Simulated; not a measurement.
**One structure, 3 elements: FeSb2, Sb2Ru, Sb2Os**

Plane-wave DFT with scalar-relativistic PAW potentials, cutoff 420 eV, Γ-centred meshes chosen by cell and gap, Gaussian smearing with energies taken to zero width. Every cell was relaxed (cell and atoms) in a run of its own, within the symmetry of its start. Functional: LDA.

All members share space group Pnnm and the same sites; only the element on one set of sites changes (Fe, Ru, Os). Members needn't be the stable form of their composition. Energies over the elements, where given, are against the elements' standard states in the same functional (H₂, N₂, O₂ and halogens uncorrected, Hg as a solid). The first member:

Space group Pnnm (No. 58). a = 5.725 Å, b = 6.375 Å, c = 3.099 Å, α = 90.00°, β = 90.00°, γ = 90.00°
```tsv
atom	site	symmetry	x	y	z
Sb	4g	..m	0.1917	0.3536	0.0000
Fe	2a	..2/m	0.0000	0.0000	0.0000
```

| compound | V (Å³/atom) | a (Å) | b (Å) | c (Å) | gap on mesh (eV) | energy over elements (eV/atom) |
| --- | --- | --- | --- | --- | --- | --- |
| FeSb2 | 18.85 | 5.725 | 6.375 | 3.099 | 0.00 | -0.137 |
| Sb2Os | 20.90 | 5.918 | 6.649 | 3.188 | 0.31 | -0.023 |

**Question.** Predict the member with Ru.

**Answer.** V (Å³/atom) 20.62, a (Å) 5.918, b (Å) 6.621, c (Å) 3.158, gap on mesh (eV) 0.00, energy over elements (eV/atom) -0.256. Interpolating linearly in period between Fe and Os would give 19.88 Å³/atom (3.6 % too small), with -0.080 eV/atom over the elements. Over the whole series the volume grows at each step down the group; a gap opens only for Os (gaps under about 0.1 eV aren't resolved; a zero can be real, or an error of the semilocal functional, which closes small gaps); binding against the elements is strongest for Ru. Os is hardly larger than Ru here (20.90 against 20.62 Å³/atom), as one expects from the lanthanide contraction and relativistic shrinking of 6s.

Spin-orbit coupling is left out, which matters for the bands of heavy elements. Spin polarisation was left out, and a magnetic state may lie lower.

Timing: 7 timed runs behind this took 0.89 s to 5.7 min of wall time each (median 19 s), on 1 to 4 threads of Arm Neoverse V2 (where recorded). Launch command of the longest: `dft run input.yaml --threads 1 --pin off --max-ram 2560MiB --backend cpu --events-out ev --progress --plain --runs-dir out`. Some hosts were shared with other jobs. The program was a development build.
